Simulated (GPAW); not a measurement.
# Ag (Im-3m) in GPAW: notebook

One crystal, Ag, is run at these levels: PBEsol, PBEsol+D3, PBEsol+D3(BJ), PBEsol+D3(BJ)+ATM, PBEsol+D4; tasks: relaxation of cell and atoms.

Everything below comes from runs of GPAW 26.7.0. Logs are shortened: lines on timing, memory, paths and dates and some standing lists are left out, and cuts for length are marked. The log counts tension as positive stress, the text compression.

**1. Starting point**

Symmetry: Im-3m, No. 229, cubic system. Conventional cell: a = 3.311 Å, b = 3.311 Å, c = 3.311 Å, α = 90.00°, β = 90.00°, γ = 90.00°. Ag (site symmetry m-3m) has 8 Ag at 2.87 Å as nearest neighbours.

This isn't the form of Ag at room conditions, which is fcc.

**2. Relaxation of cell and atoms, PBEsol**

File run.py:

```python
from ase import Atoms
from ase.filters import FrechetCellFilter
from ase.io import write
from ase.optimize import BFGS
from gpaw import GPAW, PW, setup_paths

setup_paths.insert(0, '.')

atoms = Atoms(['Ag'],
              cell=[[-1.655654, 1.655654, 1.655654],
                    [1.655654, -1.655654, 1.655654],
                    [1.655654, 1.655654, -1.655654]],
              scaled_positions=[[0.0, 0.0, 0.0]],
              pbc=True)

calc = GPAW(mode=PW(600),
            xc='PBEsol',
            kpts={'size': (11, 11, 11), 'gamma': True},
            occupations={'name': 'fermi-dirac', 'width': 0.05},
            nbands=18,
            convergence={'density': 1e-05, 'forces': 0.0001},
            maxiter=150,
            txt='gpaw.txt')
atoms.calc = calc
opt = BFGS(FrechetCellFilter(atoms), trajectory='relax.traj', logfile='-')
done = opt.run(fmax=0.02, steps=60)
calc.write('gs.gpw')
write('result.traj', atoms)
print('Converged:', done)
print('Cell:', atoms.cell.cellpar().round(4))
print('Volume:', round(atoms.get_volume(), 4))
print(atoms.get_scaled_positions().round(5))
```

Potentials or basis: PAW data sets generated in the run's folder for this functional, pw.

Launch:

```console
$ gpaw-setup -f PBEsol Ag
$ OMP_NUM_THREADS=1 python run.py
```

gpaw.txt:

```text
__  _  _
 | _ |_)|_||  |
 |__||  | ||/\| - 26.7.0

Input parameters:
  mode=PW(ecut=600.0),
  convergence={'density': 1e-05, 'forces': 0.0001},
  kpts=MonkhorstPack(size=(11, 11, 11), gamma=True),
  maxiter=150,
  nbands=18,
  occupations=Occupations(name='fermi-dirac', width=0.05),
  xc=XC(name='PBEsol')

Diagonalizing LCAO Hamiltonian
Converting LCAO to pw mode

       Ag

Atoms  # Å, Bohr magnetons
|   | symbol |        x |        y |        z |    initial magnetic moments |
|---|--------|----------|----------|----------|-----------------------------|
| 0 |     Ag | 0.000000 | 0.000000 | 0.000000 | ( 0.0000,  0.0000,  0.0000) |

Unit cell  # Å
| periodic |         x |         y |         z |  lengths |     angles |
|----------|-----------|-----------|-----------|----------|------------|
|      yes | -1.655654 |  1.655654 |  1.655654 | 2.867677 | 109.471221 |
|      yes |  1.655654 | -1.655654 |  1.655654 | 2.867677 | 109.471221 |
|      yes |  1.655654 |  1.655654 | -1.655654 | 2.867677 | 109.471221 |

Number of symmetries: 48
Symmetry operations  # r_c * U_cc + t_c -> r_c
|    | kind |            matrix            |
|----|------|------------------------------|
|  0 |  σ   |  1, 1, 1,  0, 0,-1,  0,-1, 0 |
|  1 |  C4  |  1, 1, 1,  0, 0,-1, -1, 0, 0 |
|  2 |  C2  |  1, 1, 1,  0,-1, 0,  0, 0,-1 |
|  3 |  S6  |  1, 1, 1,  0,-1, 0, -1, 0, 0 |
|  4 |  S6  |  1, 1, 1, -1, 0, 0,  0, 0,-1 |
|  5 |  C4  |  1, 1, 1, -1, 0, 0,  0,-1, 0 |
|  6 |  E   |  1, 0, 0,  0, 1, 0,  0, 0, 1 |
|  7 |  σ   |  1, 0, 0,  0, 1, 0, -1,-1,-1 |
|  8 |  σ   |  1, 0, 0,  0, 0, 1,  0, 1, 0 |
|  9 |  C3  |  1, 0, 0,  0, 0, 1, -1,-1,-1 |
| 10 |  C3  |  1, 0, 0, -1,-1,-1,  0, 1, 0 |
| 11 |  σ   |  1, 0, 0, -1,-1,-1,  0, 0, 1 |
| 12 |  σ   |  0, 1, 0,  1, 0, 0,  0, 0, 1 |
| 13 |  C2  |  0, 1, 0,  1, 0, 0, -1,-1,-1 |
| 14 |  C3  |  0, 1, 0,  0, 0, 1,  1, 0, 0 |
| 15 |  S4  |  0, 1, 0,  0, 0, 1, -1,-1,-1 |
| 16 |  S4  |  0, 1, 0, -1,-1,-1,  1, 0, 0 |
[... 175 lines left out ...]
|          0 |       -47.893 |     2.000 |
|          1 |       -47.893 |     2.000 |
|          2 |       -47.893 |     2.000 |
|          3 |        -0.144 |     2.000 |
|          4 |         2.616 |     2.000 |
|          5 |         2.616 |     2.000 |
[... 10 lines left out ...]
|         16 |        30.745 |     0.000 |
|         17 |        33.619 |     0.000 |

No gap
No difference between direct/indirect transitions

Stress tensor  # eV/Ang^3
|        x |        y |        z |
|----------|----------|----------|
| 0.045278 | 0.000000 | 0.000000 |
| 0.000000 | 0.045278 | 0.000000 |
| 0.000000 | 0.000000 | 0.045278 |

Forces  # eV/Ang
|        x |       y |        z |
|----------|---------|----------|
| -0.00000 | 0.00000 | -0.00000 |  # Ag   0

Interpolating wave functions to new cell

       Ag

Atoms  # Å, Bohr magnetons
|   | symbol |         x |        y |         z |    initial magnetic moments |
|---|--------|-----------|----------|-----------|-----------------------------|
| 0 |     Ag | -0.000000 | 0.000000 | -0.000000 | ( 0.0000,  0.0000,  0.0000) |

Unit cell  # Å
| periodic |         x |         y |         z |  lengths |     angles |
|----------|-----------|-----------|-----------|----------|------------|
|      yes | -1.636326 |  1.636326 |  1.636326 | 2.834200 | 109.471221 |
|      yes |  1.636326 | -1.636326 |  1.636326 | 2.834200 | 109.471221 |
|      yes |  1.636326 |  1.636326 | -1.636326 | 2.834200 | 109.471221 |

Number of symmetries: 48
Symmetry operations  # r_c * U_cc + t_c -> r_c
|    | kind |            matrix            |
|----|------|------------------------------|
|  0 |  σ   |  1, 1, 1,  0, 0,-1,  0,-1, 0 |
|  1 |  C4  |  1, 1, 1,  0, 0,-1, -1, 0, 0 |
|  2 |  C2  |  1, 1, 1,  0,-1, 0,  0, 0,-1 |
|  3 |  S6  |  1, 1, 1,  0,-1, 0, -1, 0, 0 |
|  4 |  S6  |  1, 1, 1, -1, 0, 0,  0, 0,-1 |
|  5 |  C4  |  1, 1, 1, -1, 0, 0,  0,-1, 0 |
|  6 |  E   |  1, 0, 0,  0, 1, 0,  0, 0, 1 |
|  7 |  σ   |  1, 0, 0,  0, 1, 0, -1,-1,-1 |
|  8 |  σ   |  1, 0, 0,  0, 0, 1,  0, 1, 0 |
|  9 |  C3  |  1, 0, 0,  0, 0, 1, -1,-1,-1 |
| 10 |  C3  |  1, 0, 0, -1,-1,-1,  0, 1, 0 |
| 11 |  σ   |  1, 0, 0, -1,-1,-1,  0, 0, 1 |
| 12 |  σ   |  0, 1, 0,  1, 0, 0,  0, 0, 1 |
| 13 |  C2  |  0, 1, 0,  1, 0, 0, -1,-1,-1 |
| 14 |  C3  |  0, 1, 0,  0, 0, 1,  1, 0, 0 |
| 15 |  S4  |  0, 1, 0,  0, 0, 1, -1,-1,-1 |
| 16 |  S4  |  0, 1, 0, -1,-1,-1,  1, 0, 0 |
[... 194 lines left out ...]
No gap
No difference between direct/indirect transitions

Stress tensor  # eV/Ang^3
|         x |         y |         z |
|-----------|-----------|-----------|
|  0.027396 | -0.000000 |  0.000000 |
| -0.000000 |  0.027396 | -0.000000 |
|  0.000000 | -0.000000 |  0.027396 |

Forces  # eV/Ang
|       x |       y |       z |
|---------|---------|---------|
| 0.00000 | 0.00000 | 0.00000 |  # Ag   0

Interpolating wave functions to new cell

       Ag

Atoms  # Å, Bohr magnetons
|   | symbol |         x |        y |        z |    initial magnetic moments |
|---|--------|-----------|----------|----------|-----------------------------|
| 0 |     Ag | -0.000000 | 0.000000 | 0.000000 | ( 0.0000,  0.0000,  0.0000) |

Unit cell  # Å
| periodic |         x |         y |         z |  lengths |     angles |
|----------|-----------|-----------|-----------|----------|------------|
|      yes | -1.609560 |  1.609560 |  1.609560 | 2.787840 | 109.471221 |
|      yes |  1.609560 | -1.609560 |  1.609560 | 2.787840 | 109.471221 |
|      yes |  1.609560 |  1.609560 | -1.609560 | 2.787840 | 109.471221 |

Number of symmetries: 48
Symmetry operations  # r_c * U_cc + t_c -> r_c
|    | kind |            matrix            |
|----|------|------------------------------|
|  0 |  σ   |  1, 1, 1,  0, 0,-1,  0,-1, 0 |
|  1 |  C4  |  1, 1, 1,  0, 0,-1, -1, 0, 0 |
|  2 |  C2  |  1, 1, 1,  0,-1, 0,  0, 0,-1 |
|  3 |  S6  |  1, 1, 1,  0,-1, 0, -1, 0, 0 |
|  4 |  S6  |  1, 1, 1, -1, 0, 0,  0, 0,-1 |
|  5 |  C4  |  1, 1, 1, -1, 0, 0,  0,-1, 0 |
|  6 |  E   |  1, 0, 0,  0, 1, 0,  0, 0, 1 |
|  7 |  σ   |  1, 0, 0,  0, 1, 0, -1,-1,-1 |
|  8 |  σ   |  1, 0, 0,  0, 0, 1,  0, 1, 0 |
|  9 |  C3  |  1, 0, 0,  0, 0, 1, -1,-1,-1 |
| 10 |  C3  |  1, 0, 0, -1,-1,-1,  0, 1, 0 |
| 11 |  σ   |  1, 0, 0, -1,-1,-1,  0, 0, 1 |
| 12 |  σ   |  0, 1, 0,  1, 0, 0,  0, 0, 1 |
| 13 |  C2  |  0, 1, 0,  1, 0, 0, -1,-1,-1 |
| 14 |  C3  |  0, 1, 0,  0, 0, 1,  1, 0, 0 |
| 15 |  S4  |  0, 1, 0,  0, 0, 1, -1,-1,-1 |
| 16 |  S4  |  0, 1, 0, -1,-1,-1,  1, 0, 0 |
[... 194 lines left out ...]
No gap
No difference between direct/indirect transitions

Stress tensor  # eV/Ang^3
|         x |         y |         z |
|-----------|-----------|-----------|
| -0.004895 |  0.000000 |  0.000000 |
|  0.000000 | -0.004895 |  0.000000 |
|  0.000000 |  0.000000 | -0.004895 |

Forces  # eV/Ang
|        x |        y |       z |
|----------|----------|---------|
| -0.00000 | -0.00000 | 0.00000 |  # Ag   0

Interpolating wave functions to new cell

       Ag

Atoms  # Å, Bohr magnetons
|   | symbol |         x |         y |        z |    initial magnetic moments |
|---|--------|-----------|-----------|----------|-----------------------------|
| 0 |     Ag | -0.000000 | -0.000000 | 0.000000 | ( 0.0000,  0.0000,  0.0000) |

Unit cell  # Å
| periodic |         x |         y |         z |  lengths |     angles |
|----------|-----------|-----------|-----------|----------|------------|
|      yes | -1.613423 |  1.613423 |  1.613423 | 2.794530 | 109.471221 |
|      yes |  1.613423 | -1.613423 |  1.613423 | 2.794530 | 109.471221 |
|      yes |  1.613423 |  1.613423 | -1.613423 | 2.794530 | 109.471221 |

Number of symmetries: 48
Symmetry operations  # r_c * U_cc + t_c -> r_c
|    | kind |            matrix            |
|----|------|------------------------------|
|  0 |  σ   |  1, 1, 1,  0, 0,-1,  0,-1, 0 |
|  1 |  C4  |  1, 1, 1,  0, 0,-1, -1, 0, 0 |
|  2 |  C2  |  1, 1, 1,  0,-1, 0,  0, 0,-1 |
|  3 |  S6  |  1, 1, 1,  0,-1, 0, -1, 0, 0 |
|  4 |  S6  |  1, 1, 1, -1, 0, 0,  0, 0,-1 |
|  5 |  C4  |  1, 1, 1, -1, 0, 0,  0,-1, 0 |
|  6 |  E   |  1, 0, 0,  0, 1, 0,  0, 0, 1 |
|  7 |  σ   |  1, 0, 0,  0, 1, 0, -1,-1,-1 |
|  8 |  σ   |  1, 0, 0,  0, 0, 1,  0, 1, 0 |
|  9 |  C3  |  1, 0, 0,  0, 0, 1, -1,-1,-1 |
| 10 |  C3  |  1, 0, 0, -1,-1,-1,  0, 1, 0 |
| 11 |  σ   |  1, 0, 0, -1,-1,-1,  0, 0, 1 |
| 12 |  σ   |  0, 1, 0,  1, 0, 0,  0, 0, 1 |
| 13 |  C2  |  0, 1, 0,  1, 0, 0, -1,-1,-1 |
| 14 |  C3  |  0, 1, 0,  0, 0, 1,  1, 0, 0 |
| 15 |  S4  |  0, 1, 0,  0, 0, 1, -1,-1,-1 |
| 16 |  S4  |  0, 1, 0, -1,-1,-1,  1, 0, 0 |
[... 133 lines left out ...]
convergence criteria:
- Maximum integral of absolute [dens]ity change: 1e-05 electrons / valence electron
- Maximum change in the atomic [forces] across last 2 cycles: 0.0001 eV/Ang OR
Maximum error relative to the maximum force is below inf
- Maximum [total energy] change in last 3 cyles: 0.0005 eV / valence electron
- Maximum integral of absolute [eigenst]ate change: 4e-08 eV^2 / valence electron
maximum number of iterations: 150

SCF iterations
|iter     | |      energy | eigst |  dens |force |
|---------|-|-------------|-------|-------|------|
|iter:   1| |   -3.424513 | -3.07 |       |      |
|iter:   2| |   -3.423866 | -6.16 | -2.35 |      |
|iter:   3| |   -3.421997c| -5.37 | -2.41 |      |
|iter:   4| |   -3.422018c| -5.98 | -3.27 |      |
|iter:   5| |   -3.422034c| -5.77 | -3.55 |      |
|iter:   6| |   -3.422035c| -7.60c| -4.59 |      |
|iter:   7| |   -3.422035c| -7.48c| -4.84 |      |
|iter:   8| |   -3.422035c| -8.54c| -6.10c|      |
|iter:   9| |   -3.422035c| -9.58c| -6.29c|-24.91c|

Converged in 9 steps
Energy contributions relative to reference atoms: (reference = -144528.967577)

Energy contributions:
  Kinetic:          -2.337726
  Coulomb:           1.088632
  Zero:              0.175549
  External:          0.000000
  Xc:               -2.346295
  Entropy:          -0.004388
  Spinorbit:         0.000000
  ----------------------------
  Free energy:      -3.424229
  Extrapolated:     -3.422035

dipole moment: (-5.059854, -5.059854, -5.059854)  # |e|*Ang
[... 24 lines left out ...]
No gap
No difference between direct/indirect transitions

Stress tensor  # eV/Ang^3
|         x |         y |         z |
|-----------|-----------|-----------|
|  0.000362 |  0.000000 | -0.000000 |
|  0.000000 |  0.000362 | -0.000000 |
| -0.000000 | -0.000000 |  0.000362 |

Forces  # eV/Ang
|       x |       y |       z |
|---------|---------|---------|
| 0.00000 | 0.00000 | 0.00000 |  # Ag   0

# Writing to gs.gpw (mode='')
```

Run time: 37 s. Hardware: 1 thread of Arm Neoverse V2, shared host; peak memory 0.17 GiB.

Results:

| Item | Value |
| --- | --- |
| Free energy | -3.4242 eV |
| Relaxed volume | 16.80 Å³/atom |
| Relaxed cell | a = 2.795 Å, b = 2.795 Å, c = 2.795 Å, α = 109.47°, β = 109.47°, γ = 109.47° |
| Space group after relaxing (to 0.05 Å) | Im-3m (No. 229) |
| Energy gained by relaxing | 33.4 meV/atom |
| Ionic steps | 4 |
| Pressure after relaxing | -0.1 GPa |
| Band gap on the k mesh | none (metal or under the smearing width) |

Step by step:
```
step  energy change (eV)  largest force (eV/Å)  pressure (GPa)  volume (Å³)
   1              0.0000                0.0000           -7.25        18.15
   2             -0.0229                0.0000           -4.39        17.53
   3             -0.0330                0.0000            0.78        16.68
   4             -0.0334                0.0000           -0.06        16.80
```

Final structure:
```
CELL_PARAMETERS angstrom
-1.61342 1.61342 1.61342
1.61342 -1.61342 1.61342
1.61342 1.61342 -1.61342
ATOMIC_POSITIONS crystal
Ag 0.00000 0.00000 0.00000
```

Caveat: the real-space grid changes only in steps as the cell moves.

**3. Relaxation of cell and atoms, PBEsol+D3**

run.py, as its differences from that of step 2:

```diff
@@ -1,2 +1,3 @@
 from ase import Atoms
+from ase.calculators.mixing import SumCalculator
 from ase.filters import FrechetCellFilter
@@ -4,2 +5,3 @@
 from ase.optimize import BFGS
+from dftd3.ase import DFTD3
 from gpaw import GPAW, PW, setup_paths
@@ -23,3 +25,3 @@
             txt='gpaw.txt')
-atoms.calc = calc
+atoms.calc = SumCalculator([calc, DFTD3(method='pbesol', damping='d3zero')])
 opt = BFGS(FrechetCellFilter(atoms), trajectory='relax.traj', logfile='-')
```

Potentials or basis: PAW data sets generated in the run's folder for this functional, pw.

Launch:

```console
$ gpaw-setup -f PBEsol Ag
$ OMP_NUM_THREADS=1 python run.py
```

gpaw.txt:

```text
__  _  _
 | _ |_)|_||  |
 |__||  | ||/\| - 26.7.0

Input parameters:
  mode=PW(ecut=600.0),
  convergence={'density': 1e-05, 'forces': 0.0001},
  kpts=MonkhorstPack(size=(11, 11, 11), gamma=True),
  maxiter=150,
  nbands=18,
  occupations=Occupations(name='fermi-dirac', width=0.05),
  xc=XC(name='PBEsol')

Diagonalizing LCAO Hamiltonian
Converting LCAO to pw mode

       Ag

Atoms  # Å, Bohr magnetons
|   | symbol |        x |        y |        z |    initial magnetic moments |
|---|--------|----------|----------|----------|-----------------------------|
| 0 |     Ag | 0.000000 | 0.000000 | 0.000000 | ( 0.0000,  0.0000,  0.0000) |

Unit cell  # Å
| periodic |         x |         y |         z |  lengths |     angles |
[... 474 lines left out ...]
|  0.000000 | -0.000000 |  0.020960 |

Forces  # eV/Ang
|        x |       y |       z |
|----------|---------|---------|
| -0.00000 | 0.00000 | 0.00000 |  # Ag   0

Interpolating wave functions to new cell

       Ag

Atoms  # Å, Bohr magnetons
|   | symbol |         x |        y |        z |    initial magnetic moments |
|---|--------|-----------|----------|----------|-----------------------------|
| 0 |     Ag | -0.000000 | 0.000000 | 0.000000 | ( 0.0000,  0.0000,  0.0000) |

Unit cell  # Å
| periodic |         x |         y |         z |  lengths |     angles |
|----------|-----------|-----------|-----------|----------|------------|
|      yes | -1.589601 |  1.589601 |  1.589601 | 2.753270 | 109.471221 |
|      yes |  1.589601 | -1.589601 |  1.589601 | 2.753270 | 109.471221 |
|      yes |  1.589601 |  1.589601 | -1.589601 | 2.753270 | 109.471221 |
[... 234 lines left out ...]
       Ag

Atoms  # Å, Bohr magnetons
|   | symbol |         x |        y |        z |    initial magnetic moments |
|---|--------|-----------|----------|----------|-----------------------------|
| 0 |     Ag | -0.000000 | 0.000000 | 0.000000 | ( 0.0000,  0.0000,  0.0000) |

Unit cell  # Å
| periodic |         x |         y |         z |  lengths |     angles |
|----------|-----------|-----------|-----------|----------|------------|
|      yes | -1.597998 |  1.597998 |  1.597998 | 2.767814 | 109.471221 |
|      yes |  1.597998 | -1.597998 |  1.597998 | 2.767814 | 109.471221 |
|      yes |  1.597998 |  1.597998 | -1.597998 | 2.767814 | 109.471221 |
[... 226 lines left out ...]
Forces  # eV/Ang
|        x |       y |        z |
|----------|---------|----------|
| -0.00000 | 0.00000 | -0.00000 |  # Ag   0

# Writing to gs.gpw (mode='')
```

stdout:

```text
Step          Energy          fmax
BFGS:    0       -3.766122        1.078474
BFGS:    1       -3.806851        0.670355
BFGS:    2       -3.826652        0.176269
BFGS:    3       -3.827929        0.019908
Converged: True
Cell: [  2.7678   2.7678   2.7678 109.4712 109.4712 109.4712]
Volume: 16.3226
[[0. 0. 0.]]
```

Run time: 34 s. Hardware: 1 thread of Arm Neoverse V2, shared host; peak memory 0.17 GiB.

Results:

* Free energy: -3.8303 eV
* Relaxed volume: 16.32 Å³/atom
* Relaxed cell: a = 2.768 Å, b = 2.768 Å, c = 2.768 Å, α = 109.47°, β = 109.47°, γ = 109.47°
* Space group after relaxing (to 0.05 Å): Im-3m (No. 229)
* Energy gained by relaxing: 61.8 meV/atom
* Ionic steps: 4
* Pressure after relaxing: -0.2 GPa
* Band gap on the k mesh: none (metal or under the smearing width)
* Dispersion energy per atom: -0.411 eV

The path:
| step | energy change (eV) | largest force (eV/Å) | pressure (GPa) | volume (Å³) |
| --- | --- | --- | --- | --- |
| 1 | 0.0000 | 0.0000 | -9.52 | 18.15 |
| 2 | -0.0407 | 0.0000 | -6.20 | 17.33 |
| 3 | -0.0605 | 0.0000 | 1.76 | 16.07 |
| 4 | -0.0618 | 0.0000 | -0.20 | 16.32 |

Final structure:
```xyz
1
Lattice="-1.5980 1.5980 1.5980 1.5980 -1.5980 1.5980 1.5980 1.5980 -1.5980" Properties=species:S:1:pos:R:3 pbc="T T T"
Ag    0.0000    0.0000    0.0000
```

Caveat: the real-space grid changes only in steps as the cell moves; pairwise dispersion overbinds metals, which lowers pressure and volume.

**4. Relaxation of cell and atoms, PBEsol+D3(BJ)**

run.py, as its differences from that of step 3:

```diff
@@ -25,3 +25,3 @@
             txt='gpaw.txt')
-atoms.calc = SumCalculator([calc, DFTD3(method='pbesol', damping='d3zero')])
+atoms.calc = SumCalculator([calc, DFTD3(method='pbesol', damping='d3bj')])
 opt = BFGS(FrechetCellFilter(atoms), trajectory='relax.traj', logfile='-')
```

Launch:

```console
$ gpaw-setup -f PBEsol Ag
$ OMP_NUM_THREADS=1 python run.py
```

Wall time 39 s (1 thread of Arm Neoverse V2, shared host); peak memory 0.19 GiB.

Results (log left out):

* Free energy: -3.9912 eV
* Relaxed volume: 16.05 Å³/atom
* Relaxed cell: a = 2.752 Å, b = 2.752 Å, c = 2.752 Å, α = 109.47°, β = 109.47°, γ = 109.47°
* Space group after relaxing (to 0.05 Å): Im-3m (No. 229)
* Energy gained by relaxing: 89.2 meV/atom
* Ionic steps: 5
* Pressure after relaxing: 0.0 GPa
* Band gap on the k mesh: none (metal or under the smearing width)
* Dispersion energy per atom: -0.580 eV

The path:
| step | energy change (eV) | largest force (eV/Å) | pressure (GPa) | volume (Å³) |
| --- | --- | --- | --- | --- |
| 1 | 0.0000 | 0.0000 | -11.92 | 18.15 |
| 2 | -0.0626 | 0.0000 | -7.41 | 17.13 |
| 3 | -0.0872 | 0.0000 | 2.37 | 15.78 |
| 4 | -0.0891 | 0.0000 | -0.27 | 16.08 |
| 5 | -0.0892 | 0.0000 | -0.01 | 16.05 |

Final structure:
```xyz
1
Lattice="-1.5890 1.5890 1.5890 1.5890 -1.5890 1.5890 1.5890 1.5890 -1.5890" Properties=species:S:1:pos:R:3 pbc="T T T"
Ag    0.0000    0.0000    0.0000
```

Levels at points of the mesh, in eV from the Fermi level:
```csv
k point,band 4,band 5,band 6,band 7,band 8,band 9,band 10,band 11,band 12,band 13
"(0.00, 0.00, 0.00)",-8.29,-5.08,-5.08,-5.08,-3.59,-3.59,18.44,18.44,18.44,24.91
```

Caveat: the real-space grid changes only in steps as the cell moves; pairwise dispersion overbinds metals, which lowers pressure and volume.

(Continued in part 2 of 2.)
